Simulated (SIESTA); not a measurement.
Crystal: TiMo.

```
CELL_PARAMETERS angstrom
1.59357 -2.36042 0.00000
1.59357 2.36042 0.00000
0.00000 0.00000 4.25072
ATOMIC_POSITIONS crystal
Mo 0.00000 0.00000 0.00000
Ti 0.50000 0.50000 0.50000
```

The cell comes from a database or a generator and needn't be the stable form of this composition.

```yaml
Program: SIESTA 5.4.2
Task: single point
Functional: PBE
Potentials_or_basis: PseudoDojo 0.4 standard (PBE files)
Basis: DZP (energy shift 0.003 Ry; two zetas on semicore shells)
Grid_cutoff: 800 Ry
Energy_shift: 0.003 Ry
k_mesh: 10 × 10 × 6
Occupations: fermi-dirac, width 0.05 eV
Spin: no spin polarisation
```

On this cell: pressure 1.1 GPa; largest force under 0.003 eV/Å; band gap on the k mesh none (metal or under the smearing width).

The same run follows on a disturbed copy (atoms moved at random, drawn with an rms of 0.05 Å):

```
Mo Ti
1.0
     1.59357   -2.36042    0.00000
     1.59357    2.36042    0.00000
     0.00000    0.00000    4.25072
Mo Ti
1 1
Cartesian
  0.0211 -0.0085 0.0239
  1.5814 -0.0215 2.1206
```

Q: What does the disturbed cell give?

A: The energy (extrapolated to zero smearing) moves by +3.5 meV/atom; pressure 1.2 GPa; largest force 0.309 eV/Å; band gap on the k mesh none (metal or under the smearing width).

Forces in eV/Å, atoms in the order of the input:
```
Mo  -0.225 -0.041 -0.207
Ti   0.226  0.041  0.207
```

Stress tensor (GPa, compression positive):
```
 1.47 -0.03  0.05
-0.03 -0.50  0.01
 0.05  0.01  2.53
```

Caveats: the basis of atomic orbitals isn't converged, which shifts pressures, moduli and gaps.

Of two timed runs behind this (PBE single point; inputs of 2 atoms), the shorter took 88 s of wall time and the longer 89 s, on one thread of Intel Xeon 6975P-C (Granite Rapids). Launch command of the longer: `siesta TiMo.fdf > TiMo.out 2>&1`. The hosts were shared with other jobs.
